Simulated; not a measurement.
Ta2C under changes of volume

One of the cells (13.774 Å³/atom); the others are scaled copies at fixed shape and fractional positions:

```xyz
3
Lattice="3.1059 0.0000 0.0000 -1.5530 2.6898 0.0000 0.0000 0.0000 4.9464" Properties=species:S:1:pos:R:3 pbc="T T T"
Ta    1.5530    0.8966    3.6999
Ta    0.0000    1.7932    1.2465
C     0.0000    0.0000    0.0000
```

- Program: an electronic-structure code
- Functional: PBEsol
- Potentials or basis: all-electron LAPW, scalar-relativistic
- Cutoff: 316 eV (chosen from the basis error)
- Basis error allowed: 0.002 eV/atom
- k mesh: 10 × 10 × 6
- Occupations: fermi-dirac, width 0.05 eV
- Spin: no spin polarisation

| volume (Å³/atom) | energy over the lowest point (meV/atom) | pressure (GPa) | largest force (eV/Å) |
| --- | --- | --- | --- |
| 12.948 | 31.47 | 16.2 | 0.586 |
| 13.223 | 9.92 | 9.1 | 0.374 |
| 13.499 | 0.00 | 2.6 | 0.179 |
| 13.774 | ? | ? | ? |
| 14.050 | 10.58 | -8.4 | 0.168 |
| 14.325 | 29.16 | -13.1 | 0.322 |
| 14.601 | 55.45 | -17.3 | 0.464 |

Q: What does the run at 13.774 Å³/atom give?

A: Energy over the lowest point 0.53 meV/atom; pressure -3.2 GPa; largest force 0.002 eV/Å.

Worked out: A Birch-Murnaghan fit of order 3 (a polynomial in V^(-2/3)) to the other rows has its minimum at 13.62 Å³/atom with B0 = V·E''(V) = 288 GPa and B' = 4.1 at fixed shape and positions, which overstates the stiffness. It gives 0.55 meV/atom at 13.774 Å³/atom, against the run's 0.53, and -dE/dV = -3.2 GPa, against -3.2.

Energies are extrapolated to zero smearing.

Run times: 7 timed runs behind this (PBEsol single point; inputs of 3 atoms) needed 33 to 39 s of wall time each (median 36 s), on 2 threads of Arm Neoverse V1. Launch command: `dft run input.yaml --threads 2 --pin off --max-ram 6144MiB --backend cpu --events-out ev --progress --plain --runs-dir out`. The hosts were shared with other jobs. The program was a development build.
